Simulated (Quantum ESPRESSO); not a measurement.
# CaZn (P-6m2) in Quantum ESPRESSO: equation of state, part 2 of 2

Quantum ESPRESSO 7.5. The steps go on from the part before.

### Step 3. Single point, PBE, 27.64 Å³/atom

pw.in reads:

```
&CONTROL
  calculation = 'scf'
  prefix = 'pwscf'
  outdir = './tmp'
  pseudo_dir = './pseudo'
  tprnfor = .true.
  tstress = .true.
  disk_io = 'nowf'
/
&SYSTEM
  ibrav = 0
  nat = 2
  ntyp = 2
  ecutwfc = 55
  ecutrho = 440
  nbnd = 22
  occupations = 'smearing'
  smearing = 'fd'
  degauss = 0.00367493
/
&ELECTRONS
  conv_thr = 4d-10
  electron_maxstep = 120
  mixing_beta = 0.5
/
ATOMIC_SPECIES
Zn    65.3800 Zn_pbe_v1.uspp.F.UPF
Ca    40.0780 Ca_pbe_v1.uspp.F.UPF
CELL_PARAMETERS angstrom
   3.8652154735    0.0000000000    0.0000000000
  -1.9326077367    3.3473747911    0.0000000000
   0.0000000000    0.0000000000    4.2720988252
ATOMIC_POSITIONS crystal
Zn     0.6666666667    0.3333333333    0.5000000000
Ca     0.0000000000    0.0000000000    0.0000000000
K_POINTS automatic
8 8 6 0 0 0
```

Potentials or basis: SSSP 1.3 efficiency PBE.

The run is started by

```sh
OMP_NUM_THREADS=1 pw.x -in pw.in > pw.out
```

pw.out:

```text
This program is part of the open-source Quantum ESPRESSO suite
     for quantum simulation of materials; please cite
[... 9 lines left out ...]
     --------------------
     sticks:   dense  smooth     PW     G-vecs:    dense   smooth      PW
     Sum        1627     805    241                58127    20583    3309

     Using Slab Decomposition

     bravais-lattice index     =            0
     lattice parameter (alat)  =       7.3042  a.u.
     unit-cell volume          =     373.0061 (a.u.)^3
     number of atoms/cell      =            2
     number of atomic types    =            2
     number of electrons       =        30.00
     number of Kohn-Sham states=           22
     kinetic-energy cutoff     =      55.0000  Ry
     charge density cutoff     =     440.0000  Ry
     scf convergence threshold =      4.0E-10
     mixing beta               =       0.5000
     number of iterations used =            8  plain     mixing
     Exchange-correlation= SLA  PW   PBE  PBE
                           (   1   4   3   4   0   0   0)

     celldm(1)=   7.304199  celldm(2)=   0.000000  celldm(3)=   0.000000
     celldm(4)=   0.000000  celldm(5)=   0.000000  celldm(6)=   0.000000

     crystal axes: (cart. coord. in units of alat)
               a(1) = (   1.000000   0.000000   0.000000 )
               a(2) = (  -0.500000   0.866025   0.000000 )
               a(3) = (   0.000000   0.000000   1.105268 )

     reciprocal axes: (cart. coord. in units 2 pi/alat)
               b(1) = (  1.000000  0.577350 -0.000000 )
               b(2) = (  0.000000  1.154701  0.000000 )
               b(3) = (  0.000000 -0.000000  0.904758 )

     PseudoPot. # 1 for Zn read from file:
     Zn_pbe_v1.uspp.F.UPF
     Pseudo is Ultrasoft, Zval = 20.0
     Generated by new atomic code, or converted to UPF format
     Using radial grid of  943 points,  6 beta functions with:
                l(1) =   0
                l(2) =   0
                l(3) =   1
                l(4) =   1
                l(5) =   2
                l(6) =   2
     Q(r) pseudized with  8 coefficients,  rinner =    1.100   1.100   1.100
                                                       1.100   1.100

     PseudoPot. # 2 for Ca read from file:
     Ca_pbe_v1.uspp.F.UPF
     Pseudo is Ultrasoft + core correction, Zval = 10.0
     Generated by new atomic code, or converted to UPF format
     Using radial grid of  845 points,  6 beta functions with:
                l(1) =   0
                l(2) =   0
                l(3) =   1
                l(4) =   1
                l(5) =   2
                l(6) =   2
     Q(r) pseudized with  8 coefficients,  rinner =    1.500   1.500   1.500
                                                       1.500   1.500

     atomic species   valence    mass     pseudopotential
     Zn               20.00    65.38000     Zn( 1.00)
     Ca               10.00    40.07800     Ca( 1.00)

     12 Sym. Ops. (no inversion) found

   Cartesian axes

     site n.     atom                  positions (alat units)
         1        Zn     tau(   1) = (   0.5000000   0.2886751   0.5526340  )
         2        Ca     tau(   2) = (   0.0000000   0.0000000   0.0000000  )

     number of k points=    40  Fermi-Dirac smearing, width (Ry)=  0.0037
                       cart. coord. in units 2pi/alat
        k(    1) = (   0.0000000   0.0000000   0.0000000), wk =   0.0052083
        k(    2) = (   0.0000000   0.0000000   0.1507930), wk =   0.0104167
        k(    3) = (   0.0000000   0.0000000   0.3015860), wk =   0.0104167
        k(    4) = (   0.0000000   0.0000000  -0.4523790), wk =   0.0052083
        k(    5) = (   0.0000000   0.1443376   0.0000000), wk =   0.0312500
        k(    6) = (   0.0000000   0.1443376   0.1507930), wk =   0.0625000
[... 32 lines left out ...]
        k(   39) = (   0.2500000   0.5773503   0.3015860), wk =   0.0625000
        k(   40) = (   0.2500000   0.5773503  -0.4523790), wk =   0.0312500

     Dense  grid:    58127 G-vectors     FFT dimensions: (  50,  50,  54)

     Smooth grid:    20583 G-vectors     FFT dimensions: (  36,  36,  40)

     Check: negative core charge=   -0.000001

     Initial potential from superposition of free atoms

     starting charge      29.9944, renormalised to      30.0000
     Starting wfcs are   23 randomized atomic wfcs

     Self-consistent Calculation

     iteration #  1     ecut=    55.00 Ry     beta= 0.50
     Davidson diagonalization with overlap
     ethr =  1.00E-02,  avg # of iterations =  3.0

     Threshold (ethr) on eigenvalues was too large:
     Diagonalizing with lowered threshold

     Davidson diagonalization with overlap
     ethr =  1.82E-04,  avg # of iterations =  2.5

     total energy              =    -536.46302140 Ry
     estimated scf accuracy    <       0.05509947 Ry

     iteration #  2     ecut=    55.00 Ry     beta= 0.50
     Davidson diagonalization with overlap
     ethr =  1.84E-04,  avg # of iterations =  2.2

     total energy              =    -536.48098897 Ry
     estimated scf accuracy    <       0.03197409 Ry

     iteration #  3     ecut=    55.00 Ry     beta= 0.50
     Davidson diagonalization with overlap
     ethr =  1.07E-04,  avg # of iterations =  2.0

     total energy              =    -536.48608718 Ry
     estimated scf accuracy    <       0.00072071 Ry
[... 33 lines left out ...]
     total energy              =    -536.48620689 Ry
     estimated scf accuracy    <       0.00000001 Ry

     iteration #  9     ecut=    55.00 Ry     beta= 0.50
     Davidson diagonalization with overlap
     ethr =  4.27E-11,  avg # of iterations =  2.1

     total energy              =    -536.48620690 Ry
     estimated scf accuracy    <          2.9E-09 Ry

     iteration # 10     ecut=    55.00 Ry     beta= 0.50
     Davidson diagonalization with overlap
     ethr =  9.63E-12,  avg # of iterations =  2.0

     End of self-consistent calculation

          k = 0.0000 0.0000 0.0000 (  2581 PWs)   bands (ev):

  -118.9218 -73.0734 -73.0704 -73.0704 -34.1417 -15.1639 -15.0934 -15.0934
     0.1186   0.2018   0.2018   0.2098   0.2098   1.0873   8.1521   9.4121
     9.5676   9.5676  11.3184  11.3184  14.2068  14.6626

          k = 0.0000 0.0000 0.1508 (  2587 PWs)   bands (ev):

  -118.9218 -73.0734 -73.0704 -73.0704 -34.1412 -15.1740 -15.0928 -15.0928
     0.1351   0.1953   0.1953   0.2106   0.2106   1.3276   7.0031   9.6810
     9.6810  10.0215  11.1015  11.1015  14.7854  14.7869

          k = 0.0000 0.0000 0.3016 (  2581 PWs)   bands (ev):

  -118.9218 -73.0734 -73.0703 -73.0703 -34.1404 -15.1942 -15.0915 -15.0915
     0.1651   0.1895   0.1895   0.2047   0.2047   1.9917   5.3566   9.9585
     9.9585  10.6703  10.7168  10.7168  14.6595  14.6595
[... 67 lines left out ...]
          k = 0.0000 0.4330 0.3016 (  2566 PWs)   bands (ev):

  -118.9218 -73.0734 -73.0704 -73.0704 -34.1309 -15.2013 -15.1747 -15.1177
     0.1440   0.1565   0.1961   0.2356   0.2731   3.4963   6.5759   7.2927
     8.9360   9.5307  11.4533  11.5189  12.7937  14.1244

          k = 0.0000 0.4330-0.4524 (  2558 PWs)   bands (ev):

  -118.9218 -73.0733 -73.0704 -73.0704 -34.1306 -15.1999 -15.1833 -15.1172
     0.1376   0.1600   0.1978   0.2516   0.2720   3.7745   6.2400   7.4486
     8.6905   9.3374  11.4129  11.5609  12.8761  13.7433

          k = 0.0000-0.5774 0.0000 (  2578 PWs)   bands (ev):

  -118.9218 -73.0734 -73.0704 -73.0704 -34.1304 -15.2244 -15.1465 -15.1239
     0.1260   0.1703   0.1894   0.1937   0.2878   3.6908   5.3941   8.5747
     8.7083  10.9393  11.0323  11.9763  12.3669  13.7119

          k = 0.0000-0.5774 0.1508 (  2566 PWs)   bands (ev):

  -118.9218 -73.0734 -73.0704 -73.0704 -34.1300 -15.2229 -15.1548 -15.1234
     0.1336   0.1587   0.1913   0.2112   0.2876   3.8059   5.5732   8.1140
     8.8543  10.0192  11.8513  12.0518  12.3815  12.8844

          k = 0.0000-0.5774 0.3016 (  2554 PWs)   bands (ev):

  -118.9218 -73.0734 -73.0704 -73.0704 -34.1293 -15.2198 -15.1715 -15.1222
     0.1364   0.1507   0.1955   0.2438   0.2870   4.0610   6.0769   7.3742
     8.7401   9.3996  11.5000  11.9309  12.8066  13.3303

          k = 0.0000-0.5774-0.4524 (  2564 PWs)   bands (ev):

  -118.9218 -73.0734 -73.0704 -73.0704 -34.1289 -15.2183 -15.1797 -15.1216
     0.1292   0.1553   0.1977   0.2603   0.2865   4.2088   6.7132   6.7225
     8.4812   9.1865  11.4860  11.9482  12.9575  12.9610

          k = 0.1250 0.2165 0.0000 (  2571 PWs)   bands (ev):

  -118.9218 -73.0734 -73.0704 -73.0704 -34.1372 -15.1570 -15.1437 -15.1077
     0.1394   0.1877   0.1937   0.2027   0.2318   1.7384   8.2501   8.5648
     8.9496   9.8846  11.1436  12.2327  12.4068  13.0205

          k = 0.1250 0.2165 0.1508 (  2582 PWs)   bands (ev):

  -118.9218 -73.0734 -73.0704 -73.0704 -34.1368 -15.1665 -15.1427 -15.1071
     0.1561   0.1857   0.1882   0.2004   0.2327   1.9554   7.4137   8.4255
     9.2873  10.1134  10.8096  11.9470  12.6970  13.4164

          k = 0.1250 0.2165 0.3016 (  2571 PWs)   bands (ev):
[... 95 lines left out ...]
          k = 0.2500 0.5774 0.3016 (  2559 PWs)   bands (ev):

  -118.9218 -73.0734 -73.0704 -73.0704 -34.1281 -15.1968 -15.1691 -15.1621
     0.1541   0.1743   0.2042   0.2381   0.2513   4.3502   6.5815   7.4207
     7.8325   8.9876  11.7300  12.2463  12.5993  12.9800

          k = 0.2500 0.5774-0.4524 (  2554 PWs)   bands (ev):

  -118.9218 -73.0734 -73.0704 -73.0704 -34.1278 -15.1955 -15.1772 -15.1612
     0.1480   0.1753   0.2090   0.2532   0.2550   4.5003   6.7947   6.9610
     8.2324   8.7168  11.5325  12.3159  12.6194  12.8316

     the Fermi energy is     7.2680 ev

!    total energy              =    -536.48620690 Ry
     estimated scf accuracy    <          4.8E-11 Ry
     smearing contrib. (-TS)   =      -0.00126740 Ry
     internal energy E=F+TS    =    -536.48493950 Ry

     The total energy is F=E-TS. E is the sum of the following terms:
     one-electron contribution =    -496.02496719 Ry
     hartree contribution      =     252.42145750 Ry
     xc contribution           =     -53.96383087 Ry
     ewald contribution        =    -238.91759894 Ry

     convergence has been achieved in  10 iterations

     Forces acting on atoms (cartesian axes, Ry/au):

     atom    1 type  1   force =     0.00000000    0.00000000    0.00000000
     atom    2 type  2   force =     0.00000000    0.00000000    0.00000000

     Total force =     0.000000     Total SCF correction =     0.000000

     Computing stress (Cartesian axis) and pressure

          total   stress  (Ry/bohr**3)                   (kbar)     P=        8.06
   0.00007520  -0.00000000   0.00000000           11.06       -0.00        0.00
  -0.00000000   0.00007520   0.00000000           -0.00       11.06        0.00
   0.00000000  -0.00000000   0.00001395            0.00       -0.00        2.05

=------------------------------------------------------------------------------=
   JOB DONE.
=------------------------------------------------------------------------------=
```

It took 83 s on 1 thread of AMD EPYC, shared host; peak memory 0.27 GiB.

Results:

- Free energy: -7299.2667 eV
- Pressure: 0.8 GPa
- Band gap on the k mesh: none (metal or under the smearing width)

### Step 4. Single point, PBE, 28.21 Å³/atom

Edit pw.in of step 3 so:

```diff
@@ -29,5 +29,5 @@
 CELL_PARAMETERS angstrom
-   3.8652154735    0.0000000000    0.0000000000
-  -1.9326077367    3.3473747911    0.0000000000
-   0.0000000000    0.0000000000    4.2720988252
+   3.8918729743    0.0000000000    0.0000000000
+  -1.9459364871    3.3704608641    0.0000000000
+   0.0000000000    0.0000000000    4.3015625068
 ATOMIC_POSITIONS crystal
```

The run is started by

```sh
OMP_NUM_THREADS=1 pw.x -in pw.in > pw.out
```

Run time: 82 s. Hardware: 1 thread of AMD EPYC, shared host; peak memory 0.27 GiB.

The run converged. Its results:

| Quantity | Value |
| --- | --- |
| Free energy | -7299.2707 eV |
| Pressure | 0.2 GPa |
| Band gap on the k mesh | none (metal or under the smearing width) |

### Step 5. Single point, PBE, 28.79 Å³/atom

Edit pw.in of step 4 so:

```diff
@@ -29,5 +29,5 @@
 CELL_PARAMETERS angstrom
-   3.8918729743    0.0000000000    0.0000000000
-  -1.9459364871    3.3704608641    0.0000000000
-   0.0000000000    0.0000000000    4.3015625068
+   3.9181702110    0.0000000000    0.0000000000
+  -1.9590851055    3.3932349391    0.0000000000
+   0.0000000000    0.0000000000    4.3306280000
 ATOMIC_POSITIONS crystal
```

The run is started by

```sh
OMP_NUM_THREADS=1 pw.x -in pw.in > pw.out
```

It took 86 s on 1 thread of AMD EPYC, shared host; peak memory 0.28 GiB.

Results (log left out):

| Property | Result |
| --- | --- |
| Free energy | -7299.2707 eV |
| Pressure | -0.3 GPa |
| Band gap on the k mesh | none (metal or under the smearing width) |

### Step 6. Single point, PBE, 29.36 Å³/atom

Edit pw.in of step 5 so:

```diff
@@ -29,5 +29,5 @@
 CELL_PARAMETERS angstrom
-   3.9181702110    0.0000000000    0.0000000000
-  -1.9590851055    3.3932349391    0.0000000000
-   0.0000000000    0.0000000000    4.3306280000
+   3.9441191143    0.0000000000    0.0000000000
+  -1.9720595572    3.4157073486    0.0000000000
+   0.0000000000    0.0000000000    4.3593084915
 ATOMIC_POSITIONS crystal
```

Potentials or basis: SSSP 1.3 efficiency PBE.

The run is started by

```sh
OMP_NUM_THREADS=1 pw.x -in pw.in > pw.out
```

It took 88 s on 1 thread of AMD EPYC, shared host; peak memory 0.28 GiB.

It converged, with:

* Free energy: -7299.2670 eV
* Pressure: -0.8 GPa
* Band gap on the k mesh: none (metal or under the smearing width)

### Step 7. Single point, PBE, 29.94 Å³/atom

Edit pw.in of step 6 so:

```diff
@@ -29,5 +29,5 @@
 CELL_PARAMETERS angstrom
-   3.9441191143    0.0000000000    0.0000000000
-  -1.9720595572    3.4157073486    0.0000000000
-   0.0000000000    0.0000000000    4.3593084915
+   3.9697309950    0.0000000000    0.0000000000
+  -1.9848654975    3.4378878879    0.0000000000
+   0.0000000000    0.0000000000    4.3876164826
 ATOMIC_POSITIONS crystal
```

The run is started by

```sh
OMP_NUM_THREADS=1 pw.x -in pw.in > pw.out
```

It took 90 s on 1 thread of AMD EPYC, shared host; peak memory 0.29 GiB.

Results (log left out):

```
Free energy            : -7299.2600 eV
Pressure               : -1.2 GPa
Band gap on the k mesh : none (metal or under the smearing width)
```

### Step 8. Single point, PBE, 30.52 Å³/atom

Edit pw.in of step 7 so:

```diff
@@ -29,5 +29,5 @@
 CELL_PARAMETERS angstrom
-   3.9697309950    0.0000000000    0.0000000000
-  -1.9848654975    3.4378878879    0.0000000000
-   0.0000000000    0.0000000000    4.3876164826
+   3.9950165876    0.0000000000    0.0000000000
+  -1.9975082938    3.4597858534    0.0000000000
+   0.0000000000    0.0000000000    4.4155638379
 ATOMIC_POSITIONS crystal
```

The run is started by

```sh
OMP_NUM_THREADS=1 pw.x -in pw.in > pw.out
```

It took 90 s on 1 thread of AMD EPYC, shared host; peak memory 0.3 GiB.

The run converged. Its results:

- Free energy: -7299.2501 eV
- Pressure: -1.6 GPa
- Band gap on the k mesh: none (metal or under the smearing width)

### Step 9. Equation of state, PBE

Potentials or basis: SSSP 1.3 efficiency PBE.

No new run: the results of the series are fitted here.

What came out:

```
Equilibrium volume                        : 28.49 Å³/atom
Bulk modulus at fixed shape and positions : 26 GPa
Pressure derivative of the bulk modulus   : 4.0
```

Energy against volume, from the lowest point:
```csv
volume (Å³/atom),energy (meV/atom)
27.061,6.23
27.637,2.00
28.213,0.00
28.788,0.01
29.364,1.85
29.940,5.34
30.516,10.31
```

Caveat: the cell was scaled at fixed shape and fractional positions, which overstates the stiffness of a crystal with free parameters, most of all of layers and chains.
